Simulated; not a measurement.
# Structure relaxation of HfPRu

Theory: DFT PBE, scalar-relativistic, plane waves, PAW.

The start is a database structure of HfPRu, space group P-62m (No. 189).

Input of the last, converged step (default PAW datasets):

```yaml
crystal:
  lattice:
    - [6.4620808781, 0.0, 0.0]
    - [-3.2310404391, 5.5963262018, 0.0]
    - [0.0, 0.0, 3.7618604667]
  atoms:
    - { symbol: Hf, position: [0.0, 0.5852488055, 0.5] }
    - { symbol: Hf, position: [0.4147511945, 0.4147511945, 0.5] }
    - { symbol: Hf, position: [0.5852488055, 0.0, 0.5] }
    - { symbol: P, position: [0.6666666667, 0.3333333333, 0.0] }
    - { symbol: P, position: [0.3333333333, 0.6666666667, 0.0] }
    - { symbol: P, position: [0.0, 0.0, 0.5] }
    - { symbol: Ru, position: [0.2456254797, 0.0, 0.0] }
    - { symbol: Ru, position: [0.7543745203, 0.7543745203, 0.0] }
    - { symbol: Ru, position: [0.0, 0.2456254797, 0.0] }
basis:
  ecutwfc: 420
kpoints:
  mp_grid: { grid: [6, 6, 10] }
hamiltonian:
  xc: pbe
scf:
  occupations: { method: gaussian, width: 0.1 }
output:
  forces: true
  stress: true
  eigenvalues: true
relax:
  adjacent_minimum: "off"
  f_tol: 0.01
  max_steps: 80
  cell: { stress_tol: 0.05 }
```

Launched as:

```bash
dft run input.yaml --threads 1 --pin off --max-ram 2560MiB --backend cpu --events-out ev --progress --plain --runs-dir out
```

It took 6.4 min on 1 thread of Arm Neoverse V2, with other jobs on the host, peak memory 0.63 GiB.

End of the output:

```
SCF converged after 6 iterations
Free energy (F): -67076.757634 eV
Harris-Foulkes:  -67076.757634 eV  (|F-HF|=0.00e0)
Internal energy: -67076.722357 eV  (E = F + TS)
E sigma→0 (E₀):  -67076.739995 eV
Entropy (-TS):   -0.035278 eV (-3.920 meV/atom)
Fermi energy:    20.893187 eV
--- Per-component energies (eV) ---
  E_band       = 72.753039
  E_kinetic    = 3045.522715
  E_local      = -20218.802943  (includes V_loc(G=0)·N_el)
  E_nonlocal   = -2603.368502
  E_hartree    = 8988.811339
  E_xc         = -1665.945499
  E_vxc        = -1712.183391  (∫ρ·V_xc dr)
  E_paw        = -32872.646060  (= ΣΔE_a)
  E_vpaw       = 3583.963043  (= ΣTr[D̂ρ^β])
  E_aug_tail   = -0.000507  (compensation charges beyond the density's cutoff)
  E_ewald      = -21750.292900
  E_smearing   = -0.035278  (= −TS)
  E_closure    =  0.000000  (closes the sum)
  Σ components = -67076.757634   (vs F -67076.757634, Δ=0.00e0)
--- Forces (eV/Å), atoms counted from 1 ---
  atom   1  Hf    -0.00007677     0.00013297     0.00000000
  atom   2  Hf    -0.00007677    -0.00013297     0.00000000
  atom   3  Hf     0.00015354     0.00000000     0.00000000
  atom   4  P      0.00000000     0.00000000     0.00000000
  atom   5  P      0.00000000     0.00000000     0.00000000
  atom   6  P      0.00000000     0.00000000     0.00000000
  atom   7  Ru    -0.00399992     0.00000000     0.00000000
  atom   8  Ru     0.00199996     0.00346403     0.00000000
  atom   9  Ru     0.00199996    -0.00346403     0.00000000
  max |Σ_I F_I| component: 6.59e-17 eV/Å
--- Stress (GPa, compression-positive) ---
        0.042896       0.000000       0.000000
        0.000000       0.042896       0.000000
        0.000000       0.000000       0.035453
  P = ⅓ Tr σ = 0.0404 GPa (0.404 kbar)
--- Relaxed structure (5 steps of the walk, 5 accepted, 1 SCFs on fresh bases) ---
  F+E_penalty+E_count = -67076.75763410 eV   max|allowed force component| = 4.000e-3 eV/Å   (the final SCF, on the basis selected at the relaxed cell)
  cell:  # Å, volume = 135.9188 Å³
    - [6.436297, 0.000000, 0.0]
    - [-3.218149, 5.573997, 0.0]
    - [0.0, 0.0, 3.788583]
  atoms:
    - { symbol: Hf, position: [0.0, 0.584143, 0.5] }
    - { symbol: Hf, position: [0.415857, 0.415857, 0.5] }
    - { symbol: Hf, position: [0.584143, 0.000000, 0.5] }
    - { symbol: P, position: [0.666667, 0.333333, 0.0] }
    - { symbol: P, position: [0.333333, 0.666667, 0.0] }
    - { symbol: P, position: [0.000000, 0.000000, 0.5] }
    - { symbol: Ru, position: [0.245895, 0.000000, 0.0] }
    - { symbol: Ru, position: [0.754105, 0.754105, 0.0] }
    - { symbol: Ru, position: [0.000000, 0.245895, 0.0] }
```

Total energies depend on the potentials used, so only differences within one code and one set of settings carry meaning.

The result has space group P-62m (No. 189). Hf has 5 P at 2.68–2.71 Å, 6 Ru at 2.89–3.00 Å and 4 Hf at 3.35 Å (next P at 3.76 Å); around P on Wyckoff site c (2 atoms of the primitive cell) lie 3 Ru at 2.48 Å and 6 Hf at 2.71 Å; P on Wyckoff site b (1 atom of the primitive cell) is coordinated by 6 Ru at 2.47 Å and 3 Hf at 2.68 Å; around Ru lie 4 P at 2.47–2.48 Å, 2 Ru at 2.74 Å and 6 Hf at 2.89–3.00 Å.

Against the elements it lies at -1.06 eV/atom. Formation energies are uncorrected and refer to the elements' standard structures at the same level.

The k mesh leaves about 4 meV/atom of noise in metals. Spin–orbit coupling is left out.

A structure relaxed within its symmetry needn't be a true minimum.